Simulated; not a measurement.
# Ti: energies, forces and stress near the listed structure, part 2 of 2

Aim: see how energy, forces, stress and gap of Ti answer to further strains and shifts, swapped elements, distortions that keep the symmetry. Nothing is relaxed unless a step says so.

DFT PBE, scalar-relativistic, plane waves, PAW. Earlier steps stand in the parts before.

**6. A distortion of lower symmetry**

Against the listed cell: strain xx, yy, zz, yz, xz, xy = +4.1, +4.1, +4.1, +2.0, +2.0, +2.0 %.

input.yaml

```yaml
crystal:
  lattice:
    - [0.0812, 2.1533631, 2.1533631]
    - [2.1533631, 0.0812, 2.1533631]
    - [2.1533631, 2.1533631, 0.0812]
  atoms:
    - { symbol: Ti, position: [0.0, 0.0, 0.0] }
basis:
  ecutwfc: 420
kpoints:
  mp_grid: { grid: [15, 15, 15] }
hamiltonian:
  xc: pbe
scf:
  occupations: { method: gaussian, width: 0.1 }
output:
  forces: true
  stress: true
  eigenvalues: true
```

Output:

```text
Warning: RAYON_NUM_THREADS=1 ignored (pool sized by the plan → 1); use --threads N
Engine: dft, x86_64-unknown-linux-gnu
Pseudopotentials: kind: paw
Pseudopotential: Ti, paw, valence charge 12, recommended cutoff 420 eV (normal), Ti.paw
Functional definition: PBE
  parameter kappa = 0.804
  parameter beta = 0.06672455060314922
  exchange = pbe_x(kappa = kappa, mu = beta*pi^2/3)
  correlation = pbe_c(beta = beta)
Crystal: 1 atoms, lattice volume = 18.841 Å³
Basis set: ecut = 420 eV, 345 PW (Γ), exchange–correlation on 48×48×48 points (8 copies of the dense FFT grid, shifted against one another)
Bands: 10, of which v1, the nominal top of the filled ones, is band 6 counted from 1 (5 counted from 0)
Symmetry: 12 space group operations
Space group: R-3m (ITA 166), of the structure as read, at distance tolerance 2.7e-5 Å
k-points: 344 of 3375
Non-local potential: Ti, projectors of the file, l = 0: 3, l = 1: 2, l = 2: 3, l = 3: 1
PAW form: soft (Blöchl's): semilocal exchange-correlation on the pseudo side does not see the compensation charge
PAW one-centre angular grid: Ti, 590 points (default); XC on 64 Gauss nodes
Initial density: superposition of atomic densities (neutral atoms: chi_scale 0, normalization atom), corrected by the library's trained network
Initial wavefunctions: pseudopotential atomic-orbital guess
Functional: x = pbe(κ = 0.804, μ = 0.2195149727645171), c = pbe(β = 0.06672455060314922)
SCF iter   1: F=—  HF=-2499.563685 eV  |F-HF|=—  |Δ(HF+E_count)|=         —  Δρ=2.29e-3  dr2=7.19e-4  ethr=1.77e-3  ⟨swp⟩=4.3  Hψ=18190  notcnv=0
preconditioner: auto → none  [metal: Δε(μ)=0.011 eV  Ē_g=3.810 eV  σ=0.100 eV  W_gap=0.06  n_scr=2 (ndim 8)  ℏωp=17.1 eV  f_vac=0.000  D(μ)=1.85/eV (n_scr^D=20)  sad-step TF]
SCF iter   2: F=—  HF=-2499.563525 eV  |F-HF|=—  |Δ(HF+E_count)|=   1.60e-4  Δρ=1.16e-3  dr2=1.78e-4  ethr=5.99e-6  ⟨swp⟩=1.2  Hψ=6441  notcnv=0
SCF iter   3: F=—  HF=-2499.563600 eV  |F-HF|=—  |Δ(HF+E_count)|=   7.51e-5  Δρ=1.64e-4  dr2=1.91e-6  ethr=1.48e-6  ⟨swp⟩=2.2  Hψ=4412  notcnv=0
SCF iter   4: F=—  HF=-2499.563601 eV  |F-HF|=—  |Δ(HF+E_count)|=   1.04e-6  Δρ=3.60e-5  dr2=1.63e-7  ethr=1.59e-8  ⟨swp⟩=2.7  Hψ=5497  notcnv=0
iter 5 did not close the SCF: its close was put off for the readings that it lacked (scf_convergence_deferred on its scf_iter line)
SCF iter   5: F=-2499.563601 eV  HF=-2499.563601 eV  |F-HF|=9.64e-9  |Δ(HF+E_count)|=   8.27e-8  Δρ=8.82e-6  dr2=1.40e-8  ethr=1.36e-9  ⟨swp⟩=2.8  Hψ=5512  notcnv=0
SCF iter   6: F=-2499.563601 eV  HF=-2499.563601 eV  |F-HF|=2.93e-10  |Δ(HF+E_count)|=   2.71e-9  Δρ=1.62e-6  dr2=3.56e-10  ethr=1.17e-10  ⟨swp⟩=1.7  Hψ=10794  notcnv=0
SCF 1 converged in 6 iterations: F = -2499.563601 eV  dr2 = 3.56e-10
SCF converged after 6 iterations
Free energy (F): -2499.563601 eV
Harris-Foulkes:  -2499.563601 eV  (|F-HF|=2.93e-10)
Internal energy: -2499.554268 eV  (E = F + TS)
E sigma→0 (E₀):  -2499.558934 eV
Entropy (-TS):   -0.009333 eV (-9.333 meV/atom)
Fermi energy:    12.031444 eV
--- Per-component energies (eV) ---
  E_band       = -172.977794
  E_kinetic    = 270.506163
  E_local      = -858.341349  (includes V_loc(G=0)·N_el)
  E_nonlocal   = 8.071906
  E_hartree    = 349.136975
  E_xc         = -96.761457
  E_vxc        = -120.980410  (∫ρ·V_xc dr)
  E_paw        = -1047.358320  (= ΣΔE_a)
  E_vpaw       = -170.508637  (= ΣTr[D̂ρ^β])
  E_aug_tail   = 0.000132  (compensation charges beyond the density's cutoff)
  E_ewald      = -1124.808320
  E_smearing   = -0.009333  (= −TS)
  E_closure    = 0.000000  (closes the sum)
  Σ components = -2499.563601   (vs F -2499.563601, Δ=0.00e0)
--- Forces (eV/Å), atoms counted from 1 ---
  atom   1  Ti     0.00000000     0.00000000     0.00000000
  max |Σ_I F_I| component: 1.80e-33 eV/Å
--- Stress (GPa, compression-positive) ---
       -7.447917      -1.987819      -1.987819
       -1.987819      -7.447917      -1.987819
       -1.987819      -1.987819      -7.447917
  P = ⅓ Tr σ = -7.4479 GPa (-74.479 kbar)
--- Band table (eV; the first three rows and the last of 344) ---
  k-point 0: bands = ["-44.7885", "-20.7861", "-20.7142", "-20.7142", "6.1484", "12.5010", "12.9948", "12.9948", "14.3422", "14.3422"]
  k-point 1: bands = ["-44.7844", "-20.7902", "-20.7369", "-20.7181", "6.2857", "12.5424", "12.9167", "13.0565", "14.3005", "14.3076"]
  k-point 2: bands = ["-44.7727", "-20.8205", "-20.7819", "-20.7291", "6.6854", "12.5818", "12.7724", "13.2141", "14.2116", "14.2355"]
  k-point 343: bands = ["-44.7172", "-21.2218", "-20.7823", "-20.7668", "9.6258", "11.8977", "12.7827", "12.9300", "15.1664", "15.4116"]
```

Run time: 4.1 s. Hardware: 1 thread of an x86-64 CPU, shared host; peak memory 0.41 GiB.

**7. A distortion that keeps the symmetry**

The change: strain xx, yy, zz, yz, xz, xy = +4.8, +4.8, +4.8, +0.0, +0.0, +0.0 %.

input.yaml

```yaml
crystal:
  lattice:
    - [0.0, 2.1265468, 2.1265468]
    - [2.1265468, 0.0, 2.1265468]
    - [2.1265468, 2.1265468, 0.0]
  atoms:
    - { symbol: Ti, position: [0.0, 0.0, 0.0] }
basis:
  ecutwfc: 420
kpoints:
  mp_grid: { grid: [18, 18, 18] }
hamiltonian:
  xc: pbe
scf:
  occupations: { method: gaussian, width: 0.1 }
output:
  forces: true
  stress: true
  eigenvalues: true
```

Output:

```text
Warning: RAYON_NUM_THREADS=1 ignored (pool sized by the plan → 1); use --threads N
[... 8 set-up lines as earlier in the session ...]
Crystal: 1 atoms, lattice volume = 19.233 Å³
Basis set: ecut = 420 eV, 339 PW (Γ), exchange–correlation on 48×48×48 points (8 copies of the dense FFT grid, shifted against one another)
Bands: 10, of which v1, the nominal top of the filled ones, is band 6 counted from 1 (5 counted from 0)
[... 1 set-up line as earlier in the session ...]
Space group: Fm-3m (ITA 225), of the structure as read, at distance tolerance 2.7e-5 Å
k-points: 195 of 5832
[... 6 set-up lines as earlier in the session ...]
SCF iter   1: F=—  HF=-2499.556443 eV  |F-HF|=—  |Δ(HF+E_count)|=         —  Δρ=2.53e-3  dr2=1.11e-3  ethr=1.77e-3  ⟨swp⟩=4.3  Hψ=10263  notcnv=0
preconditioner: auto → none  [metal: Δε(μ)=0.040 eV  Ē_g=3.726 eV  σ=0.100 eV  W_gap=0.22  n_scr=0 (ndim 8)  ℏωp=16.9 eV  f_vac=0.000  D(μ)=1.91/eV (n_scr^D=26)]
SCF iter   2: F=—  HF=-2499.556164 eV  |F-HF|=—  |Δ(HF+E_count)|=   2.79e-4  Δρ=1.02e-3  dr2=8.59e-5  ethr=9.22e-6  ⟨swp⟩=2.4  Hψ=4582  notcnv=0
SCF iter   3: F=—  HF=-2499.556191 eV  |F-HF|=—  |Δ(HF+E_count)|=   2.72e-5  Δρ=4.86e-4  dr2=1.49e-5  ethr=7.15e-7  ⟨swp⟩=2.1  Hψ=2798  notcnv=0  defer=3
SCF iter   4: F=—  HF=-2499.556230 eV  |F-HF|=—  |Δ(HF+E_count)|=   3.89e-5  Δρ=9.14e-5  dr2=4.13e-7  ethr=1.24e-7  ⟨swp⟩=2.2  Hψ=2472  notcnv=0  defer=3
iter 5 did not close the SCF: its close was put off for the readings that it lacked (scf_convergence_deferred on its scf_iter line)
SCF iter   5: F=-2499.556231 eV  HF=-2499.556231 eV  |F-HF|=3.32e-8  |Δ(HF+E_count)|=   1.24e-6  Δρ=1.76e-5  dr2=1.83e-8  ethr=3.45e-9  ⟨swp⟩=2.3  Hψ=2593  notcnv=0  defer=3
SCF iter   6: F=-2499.556231 eV  HF=-2499.556231 eV  |F-HF|=1.35e-10  |Δ(HF+E_count)|=   4.09e-8  Δρ=1.12e-6  dr2=7.08e-11  ethr=1.52e-10  ⟨swp⟩=1.8  Hψ=6242  notcnv=0
SCF 1 converged in 6 iterations: F = -2499.556231 eV  dr2 = 7.08e-11
SCF converged after 6 iterations
Free energy (F): -2499.556231 eV
Harris-Foulkes:  -2499.556231 eV  (|F-HF|=1.35e-10)
Internal energy: -2499.546583 eV  (E = F + TS)
E sigma→0 (E₀):  -2499.551407 eV
Entropy (-TS):   -0.009648 eV (-9.648 meV/atom)
Fermi energy:    11.721066 eV
--- Per-component energies (eV) ---
  E_band       = -176.897441
  E_kinetic    = 269.938131
  E_local      = -868.230940  (includes V_loc(G=0)·N_el)
  E_nonlocal   = 7.999632
  E_hartree    = 352.236488
  E_xc         = -96.584143
  E_vxc        = -120.739070  (∫ρ·V_xc dr)
  E_paw        = -1047.256374  (= ΣΔE_a)
  E_vpaw       = -170.338111  (= ΣTr[D̂ρ^β])
  E_aug_tail   = 0.000131  (compensation charges beyond the density's cutoff)
  E_ewald      = -1117.649507
  E_smearing   = -0.009648  (= −TS)
  E_closure    = 0.000000  (closes the sum)
  Σ components = -2499.556231   (vs F -2499.556231, Δ=0.00e0)
--- Forces (eV/Å), atoms counted from 1 ---
  atom   1  Ti    -0.00000000    -0.00000000     0.00000000
  max |Σ_I F_I| component: 4.72e-32 eV/Å
--- Stress (GPa, compression-positive) ---
       -9.096975       0.000000      -0.000000
       -0.000000      -9.096975      -0.000000
        0.000000      -0.000000      -9.096975
  P = ⅓ Tr σ = -9.0970 GPa (-90.970 kbar)
--- Band table (eV; the first three rows and the last of 195) ---
  k-point 0: bands = ["-45.1358", "-21.1046", "-21.1046", "-21.1046", "5.8963", "12.5286", "12.5286", "12.5286", "13.9498", "13.9498"]
  k-point 1: bands = ["-45.1334", "-21.1194", "-21.1065", "-21.1065", "5.9874", "12.4750", "12.5605", "12.5605", "13.9299", "13.9299"]
  k-point 2: bands = ["-45.1265", "-21.1619", "-21.1120", "-21.1120", "6.2556", "12.3277", "12.6437", "12.6437", "13.8856", "13.8856"]
  k-point 194: bands = ["-45.0293", "-21.4379", "-21.3899", "-21.2803", "10.3820", "11.1425", "11.6312", "13.6801", "15.1068", "18.7031"]
```

Wall time 2.4 s (1 thread of an x86-64 CPU, shared host); peak memory 0.39 GiB.

**8. All points side by side**

This closing draws on all 2 parts.

| step | case | energy (meV/atom) | pressure (GPa) | largest force (eV/Å) | gap on the mesh (eV) |
| --- | --- | --- | --- | --- | --- |
| 3 | substitution of an element, cell strained: Ti → V | n/a | -6.8 | 0.00 | 0.00 |
| 5 | substitution of an element, cell strained: Ti → Cr | n/a | -33.6 | 0.00 | 0.00 |
| 6 | a distortion of lower symmetry | +0.0 | -7.4 | 0.00 | 0.00 |
| 7 | a distortion that keeps the symmetry | +7.5* | -9.1 | 0.00 | 0.00 |

Energies are counted from step 6, with the smearing taken to zero; a star marks another k mesh, which can shift energies by itself, so starred rows don't rank against the others. Other atoms or functionals have another zero of energy (n/a). A gap of 0.00 means none on the mesh at this level.

**Reading.** The distorted cells of the listed formula and level show no gap on the mesh.
